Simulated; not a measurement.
Runs of the program on CrN. It takes space group F-43m (No. 216, cubic). The conventional cell has a = 4.400 Å, b = 4.400 Å, c = 4.400 Å, α = 90.00°, β = 90.00°, γ = 90.00°. Cr (site symmetry -43m) is surrounded by 4 N at 1.91 Å. N (site symmetry -43m) has 4 Cr at 1.91 Å as nearest neighbours. The cell comes from a database or a generator and needn't be the stable form of this composition.

| level | U | hubbard projectors | double counting | gap on the mesh (eV) | pressure (GPa) | moment (μB) |
| --- | --- | --- | --- | --- | --- | --- |
| LDA | - | - | - | none | (c) | 1.67 |
| LDA+U | Cr d U = 8 eV | ortho-atomic (the default) | fll (the default) | none | 25.1 | 3.00 |
| LDA+U | Cr d U = 2 eV | ortho-atomic (the default) | fll (the default) | none | -9.0 | 2.23 |
| LDA+U | Cr d U = 5 eV | ortho-atomic (the default) | fll (the default) | none | (a) | 3.00 |
| LDA+U | Cr d U = 6 eV | ortho-atomic (the default) | fll (the default) | none | 18.3 | 3.00 |
| LDA+U | Cr d U = 3 eV | ortho-atomic (the default) | fll (the default) | none | -5.8 | (b) |
| LDA+U | Cr d U = 4 eV | ortho-atomic (the default) | fll (the default) | none | 10.8 | 2.95 |
| LDA+U | Cr d U = 1 eV | ortho-atomic (the default) | fll (the default) | none | -12.7 | 2.05 |

Alike in all rows: task projected density of states; potentials or basis built-in PAW; spin collinear, ferromagnetic start; cell as given; k mesh 10 × 10 × 10; cutoff (eV) 420; smearing fermi-dirac 0.05 eV.

**Question.** Estimate the missing entries.

**Answer.** (a) 15.2; (b) 2.33; (c) -18.0.

Caveats: a cell with one magnetic atom can't hold antiferromagnetic order, which such compounds often take; the PAW data sets come from PBE, with cores solved anew for the run's functional, which leaves a small shift of forces and pressure; the density of states is complete only up to the lowest level of the last band computed; the magnetic or orbital state may not be the lowest (some runs).

A gap of «none» marks a metal or a gap under the smearing width.

Runs at the PBE level aren't shown here.

Timing: 8 timed runs behind this (inputs of 2 atoms) took 5.5 to 20 s of wall time each (median 6.6 s), on 2 threads of Arm Neoverse V2. Launch command: `dft run input.yaml --threads 2 --pin off --max-ram 5632MiB --backend cpu --events-out ev --progress --plain --runs-dir out`. The hosts were shared, so the times are rough. The program was a development build.
